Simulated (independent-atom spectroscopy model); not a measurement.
Calculated thin-foil intensities (RBEB ionisation, xraylib yields and rates) for an ideal detector. Only a fixed set of main lines is modelled (Kα, Kβ; from Sc Lℓ, Lη, Lα, Lβ1-4,6,15, Lγ1-3; from Gd Mα and Mβ, which are rough), and Siegbahn partners within 80 eV are merged at their weighted mean. Lines under 0.5 % are left out. Conditions: 300 keV beam, spectrum up to 40 keV.

Task: Which composition gives this spectrum?

| energy (keV) | relative intensity |
| --- | --- |
| 1.482 | 1.5 |
| 1.542 | 0.55 |
| 1.694 | 36.2 |
| 1.752 | 15.5 |
| 1.823 | 2.1 |
| 2.503 | 0.68 |
| 2.622 | 100.0 |
| 2.816 | 8.1 |
| 2.838 | 18.3 |
| 2.990 | 6.8 |
| 3.062 | 1.6 |
| 3.172 | 1.5 |
| 3.329 | 0.57 |
| 13.375 | 24.4 |
| 14.958 | 3.8 |
| 21.020 | 2.5 |
| 21.177 | 4.8 |
| 23.809 | 1.3 |

In this model the signal per atom, relative to the largest, is 0.991 for the peak at 1.694, 1.00 for the peak at 2.838, 0.912 for the peak at 2.622.

A. Rb₂PdCl₆
B. RbPdCl₃
C. Rb₂Pd₂Cl₅
D. Rb₂PdCl₄

Result: A. Assignments: 1.482 Rb Lℓ, 1.542 Rb Lη, 1.694 Rb Lα1,2, 1.752 Rb Lβ1, 1.823 Rb Lβ3,4, 2.503 Pd Lℓ, 2.622 Cl Kα1,2, 2.816 Cl Kβ1,3, 2.838 Pd Lα1,2, 2.990 Pd Lβ1, 3.062 Pd Lβ3,4, 3.172 Pd Lβ2,15, 3.329 Pd Lγ1, 13.375 Rb Kα1,2, 14.958 Rb Kβ1,3, 21.020 Pd Kα2, 21.177 Pd Kα1, 23.809 Pd Kβ1,3. Intensity over signal per atom gives Rb 36.2/0.991 ≈ 37, Pd 18.3/1.00 ≈ 18, Cl 100.0/0.912 ≈ 110, in the ratio 2 : 1 : 6.
